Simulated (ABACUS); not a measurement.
YSe: equation of state with PBE

YSe:

```
Y Se
1.0
     0.00000    2.85150    2.85150
     2.85150    0.00000    2.85150
     2.85150    2.85150    0.00000
Y Se
1 1
Direct
  0.50000 0.50000 0.50000
  0.00000 0.00000 0.00000
```

```json
{
 "Program": "ABACUS 3.10.1",
 "Task": "equation of state",
 "Functional": "PBE",
 "Potentials or basis": "PseudoDojo NC SR 0.4.1 PBE standard",
 "Cutoff": "1184 eV",
 "Density cutoff": "4735 eV",
 "Basis": "plane waves",
 "k mesh": "8 × 8 × 8",
 "Occupations": "fermi-dirac, width 0.05 eV",
 "Spin": "no spin polarisation",
 "Radial cutoff of the potentials (pseudo_rcut)": "10 bohr",
 "SCF threshold on the density": "1e-08",
 "Max SCF steps": "100",
 "Eigensolver": "dav",
 "Mixing": "broyden",
 "Mixing share": "0.7",
 "Symmetry key": "1",
 "Bands": "18"
}
```

| Property | Result |
| --- | --- |
| Equilibrium volume | 24.04 Å³/atom |
| Bulk modulus | 78 GPa |
| Pressure derivative of the bulk modulus | 4.4 |

Energy against volume, from the lowest point:
```tsv
volume (Å³/atom)	energy (meV/atom)
21.795	61.09
22.258	37.05
22.722	19.53
23.186	7.90
23.649	1.56
24.113	0.00
24.577	2.74
```

All runs of the series together: 62 s on 4 threads of Intel(R) Xeon(R) Platinum 8488C (Sapphire Rapids), with other jobs on the host.

PBE usually gives volumes a little too large and moduli too small. Zero-point motion and thermal expansion aren't in these numbers.
